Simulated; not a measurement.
A 3-atom cell of GeI2 started from a crystallographic database, relaxed with r2SCAN+rVV10: 3 runs in a PAW code, each a calculation of independent-particle optics. Space group P-3m1 (No. 164), trigonal; conventional cell a = 4.224 Å, c = 6.883 Å, 35.46 Å³ an atom. Around Ge lie 6 I at 3.00 Å; around I lie 3 Ge at 3.00 Å. Calculated for a static, non-magnetic cell.

```xyz
3
Lattice="4.2244 0.0000 0.0000 -2.1122 3.6585 0.0000 0.0000 0.0000 6.8833" Properties=species:S:1:pos:R:3 pbc="T T T"
Ge    0.0000    0.0000    0.0000
I     0.0000    2.4390    1.7464
I     2.1122    1.2195    5.1369
```

On meshes this coarse, single peaks can be features of the mesh. No local fields, no excitons; the zone sum runs over the cells of the mesh, and ε∞ includes the bands left out of the spectrum. Up to four peaks are listed, those above 15 % of the tallest and inside the complete range; the four can differ from row to row.

| functional | k mesh | broadening (eV) | scissors (eV) | range (eV) | direct gap on the mesh before scissors (eV) | ε∞ xx | ε∞ yy | ε∞ zz | complete up to (eV) | tallest peaks of mean ε₂ (eV) |
| --- | --- | --- | --- | --- | --- | --- | --- | --- | --- | --- |
| r2SCAN | 6×6×4 | 0.1 | 0.00 | 0–14 | 2.24 | 8.65 | 8.65 | 7.76 | 14.0 | 3.95 4.75 8.40 9.30 |
| PBE | 6×6×4 | 0.1 | 0.65 (to HSE06) | 0–14 | 1.96 | 8.36 | 8.36 | 7.58 | 14.0 | 4.30 5.00 8.50 9.30 |

**Question.** Estimate from these rows what the further settings give.
```csv
functional,k mesh,broadening (eV),scissors (eV),range (eV)
PBE,6×6×4,0.1,0.00,0–14
```

**Answer.**

| functional | k mesh | broadening (eV) | scissors (eV) | range (eV) | direct gap on the mesh before scissors (eV) | ε∞ xx | ε∞ yy | ε∞ zz | complete up to (eV) | tallest peaks of mean ε₂ (eV) |
| --- | --- | --- | --- | --- | --- | --- | --- | --- | --- | --- |
| PBE | 6×6×4 | 0.1 | 0.00 | 0–14 | 1.96 | 9.55 | 9.55 | 8.55 | 14.0 | 3.65 4.35 7.85 8.65 |

No spin-orbit coupling is included; it can move band edges with weight on the heavy atoms by tenths of an eV.

Cost: 3 timed runs behind this (inputs of 3 atoms) needed 51 to 73 s of wall time each, on 4 threads of Arm Neoverse V1. Launch command: `dft run input.yaml --threads 4 --pin off --max-ram 3686MiB --backend cpu --events-out ev --progress --plain --runs-dir out`. The hosts were shared, and the program was a development build.
